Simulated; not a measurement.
Space group R-3m:H (No. 166). a = 3.452 Å, b = 3.452 Å, c = 17.191 Å, α = 90.00°, β = 90.00°, γ = 120.00°
```json
{"atom": "Ni", "site": "3a", "symmetry": "-3m", "x": "0.0000", "y": "0.0000", "z": "0.0000"}
{"atom": "Cl", "site": "6c", "symmetry": "3m", "x": "0.3333", "y": "0.6667", "z": "0.9238"}
```

Equation of state of this NiCl$_{2}$ structure (not necessarily the ground state), with shape and atoms relaxed at each volume where symmetry leaves them free. These are results of DFT PBE+D3(BJ), scalar-relativistic, plane waves, PAW, not measurements.

Plane waves to 420 eV, a k mesh through Γ of 9×9×9 on the computed 3-atom cell and Gaussian smearing (0.02 eV); collinear spin.

```tsv
V (Å³/atom)	E − E(largest V) (meV/atom)	P (GPa)	gap on mesh (eV)
17.347	22.77	5.23	0.85
17.939	7.10	3.34	0.92
18.530	-2.41	1.88	0.98
19.121	-7.22	0.79	1.03
19.713	-8.56	0.02	1.05
20.304	-7.48	-0.56	1.08
20.896	-4.85	-0.86	1.10
21.684	0.00	-1.06	1.12
```

Question: Fit a third-order Birch–Murnaghan equation to E(V).

Answer: V0 = 19.72 Å³/atom, B0 = 21 GPa, B0' = 11.5. B0' is unusual or poorly fixed by this range.

 The cell holds one magnetic atom, so it can only be ferromagnetic; an antiferromagnetic order may lie lower. An atom lies near a switch of its D3 coefficient C6 between reference coordination numbers, so the dispersion energy changes steeply there and can make or shift the minimum.

Wall-clock times with 3 atoms in the input, where recorded: PBE+D3(BJ) fixed-volume relaxation (7 runs), 50 to 88 s each; PBE+D3(BJ) cell relaxation, 81 s. They ran on one thread of Arm Neoverse V1. Launch command: `dft run input.yaml --threads 1 --pin off --max-ram 2560MiB --backend cpu --events-out ev --progress --plain --runs-dir out`. Each time covers all that its run computed. The hosts were shared, and the program was a development build.
